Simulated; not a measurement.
All numbers below come from DFT PBE, scalar-relativistic, plane waves, PAW. Settings: cutoff 420 eV, Γ-centred meshes spaced at most about 0.3 Å⁻¹ (2π included), Gaussian smearing. No spin polarisation.

These are static total energies at zero pressure.

Two relaxed structures of AlIn₂N₃:

A.

```
Al In N
1.0
    -1.60866    1.60866    6.78488
     1.60866   -1.60866    6.78488
     1.60866    1.60866   -6.78488
Al In N
1 2 3
Direct
  0.50000 0.50000 0.00000
  0.16236 0.16236 0.00000
  0.83764 0.83764 0.00000
  0.00000 0.00000 0.00000
  0.65435 0.65435 0.00000
  0.34565 0.34565 0.00000
```

B.

```
Al In N
1.0
    -1.69572    5.12842    2.41904
     1.69572   -5.12842    2.41904
     1.69572    5.12842   -2.41904
Al In N
1 2 3
Direct
  0.87704 0.87704 0.00000
  0.53989 0.87679 0.66310
  0.21369 0.87679 0.33690
  0.67151 0.17151 0.50000
  0.25219 0.09984 0.15235
  0.94749 0.09984 0.84765
```

Question: Which is lower in energy, and by how much?

Answer: B is lower, by 0.34 eV/atom. A has Al and In ordered on rock salt sites, space group I4/mmm (No. 139), 11.7 Å³/atom and a gap of 0.69 eV on its mesh; B has Al and In ordered on zinc blende sites, space group Imm2 (No. 44), 14.0 Å³/atom and a gap of 0.48 eV. Counting N atoms around Al and In (those within 1.25 times the shortest such distance or 1.15 times the sum of covalent radii; a plus sign parts nearer from farther groups), A has Al 6, In 5+1 and B has Al 4, In 4. The lower one is the more open, so pressure narrows the difference. Origin: A, invented; B, invented, then shaken at random and relaxed again. Shaken at random and relaxed again, A falls into B, 0.34 eV/atom lower, so it is a saddle point or a shallow minimum. The lowest form computed isn't among them: it has Al and In ordered on wurtzite sites, space group Cmc2_1 (No. 36), 14.0 Å³/atom, is reached from a Materials Project cell and lies 35 meV/atom below the best shown.

Kohn–Sham gaps at this level usually fall short of measured ones. Cells without such a test can be saddle points. Some types were kept out of the candidates beforehand, so the set may lack a known form.
